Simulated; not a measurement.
# AlPt: course of a relaxation

The calculation used DFT r2SCAN, scalar-relativistic, plane waves, PAW. Settings: 500 eV cutoff, 14×14×14 k-mesh, Gaussian smearing of 0.10 eV, no spin polarisation.

What was changed in AlNi: Ni → Pt on all its sites, cell and atoms relaxed.

Spin–orbit coupling is left out, which can shift energies with elements as heavy as these.

Command:

```bash
dft run input.yaml --threads 1 --pin off --max-ram 2560MiB --backend cpu --events-out ev --progress --plain --runs-dir out
```

Input:

```yaml
crystal:
  lattice:
    - [2.1531383528, -2.1530990436, 0.0]
    - [2.1531383528, 2.1530990436, 0.0]
    - [0.0, 0.0, 3.1091136032]
  atoms:
    - { symbol: Al, position: [0.0, 0.0, 0.0] }
    - { symbol: Pt, position: [0.5, 0.5, 0.5] }
basis:
  ecutwfc: 500
kpoints:
  mp_grid: { grid: [14, 14, 14] }
hamiltonian:
  xc: r2scan
scf:
  occupations: { method: gaussian, width: 0.1 }
output:
  forces: true
  stress: true
  eigenvalues: true
relax:
  adjacent_minimum: "off"
  f_tol: 0.01
  max_steps: 60
  cell: { stress_tol: 0.1 }
```

F is the free energy. Steps run on the plane waves of an earlier cell, but the last one, and at times one on the way, on a freshly chosen basis, so a repeated geometry can differ a little in energy.

Steps:

| step | F − F(1) (eV) | largest force component (eV/Å) | V (Å³/atom) | P (GPa) |
| --- | --- | --- | --- | --- |
| 1 | 0.0000 | 0.000 | 14.414 | -0.05 |
| 2 | -0.0001 | 0.000 | 14.407 | 0.04 |
| 3 | -0.0002 | 0.000 | 14.411 | -0.02 |
| 4 | -0.0003 | 0.000 | 14.408 | 0.02 |
| 5 | -0.0004 | 0.000 | 14.410 | -0.01 |
| 6 | 0.0007 | 0.000 | 14.390 | 0.31 |
| 7 | -0.0006 | 0.000 | 14.415 | -0.07 |
| 8 | -0.0006 | 0.000 | 14.415 | -0.07 |

Relaxed structure:

```xyz
2
Lattice="2.1399 -2.1399 0.0000 2.1399 2.1399 0.0000 0.0000 0.0000 3.1480" Properties=species:S:1:pos:R:3 pbc="T T T"
Al    0.0000    0.0000    0.0000
Pt    2.1399    0.0000    1.5740
```

It takes space group P4/mmm (No. 123, tetragonal). The conventional cell has a = 3.026 Å, b = 3.026 Å, c = 3.148 Å, α = 90.00°, β = 90.00°, γ = 90.00°. Al (site symmetry 4/mmm) has 8 Pt at 2.66 Å and 4 Al at 3.03 Å as nearest neighbours. Around Pt (site symmetry 4/mmm) lie 8 Al at 2.66 Å and 4 Pt at 3.03 Å.

The run converged. It took 79 s on 1 thread of Intel(R) Xeon(R) 6975P-C (Granite Rapids), on a shared host, peak memory 0.6 GiB.